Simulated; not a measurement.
LaSi2Ir2, a database entry at a rescaled volume

```
Si Ir La
1.0
     0.00000    4.09860    0.00000
     4.09860    0.00000    0.00000
     2.04930    2.04930   -5.12976
Si Ir La
2 2 1
Direct
  0.37300 0.37300 0.25400
  0.62700 0.62700 0.74600
  0.75000 0.25000 0.50000
  0.25000 0.75000 0.50000
  0.00000 0.00000 0.00000
```

Single point with PBE, no spin polarisation. Cutoff 420 eV, PAW datasets, 9×9×9 Γ-centred k mesh, fermi-dirac filling (width 0.1 eV).

**Question.** How is the charge shared?

**Answer.** Bader charges in e: La +1.47, Si +0.63, Ir -1.36. In the mean La gives up most and Ir takes most.

**Question.** What is the formation energy?

**Answer.** -1.03 eV an atom against the elements' usual phases (free molecules for gases, crystals otherwise, with no correction for O₂ or N₂), so it is bound against them; other compounds may still compete. Relaxing would lower it.

**Question.** Is there a gap?

**Answer.** It is a metal, with about 1.9 states/eV a cell as the mean within 0.25 eV of the Fermi level, mostly La d (31 %), Ir d (30 %) and Si p (20 %).

**Question.** What does the stress say?

**Answer.** The pressure is 5.6 GPa (compression positive), so with the atoms held at these fractions the cell would first expand.

**Question.** Which atom feels the largest force, and which way?

**Answer.** The largest is on Si1 (and as large on other atoms): 0.25 eV/Å, components (0.00, 0.00, 0.25). It makes 122° with the line to a nearest neighbour, Ir3 at 2.41 Å.

Origin: a database entry at a rescaled volume. Caveats: f levels without a U or exact exchange are poorly placed.

Cost: the run behind this (5 atoms in its input) needed 90 s of wall time on one thread (processor not recorded). The program was a development build.
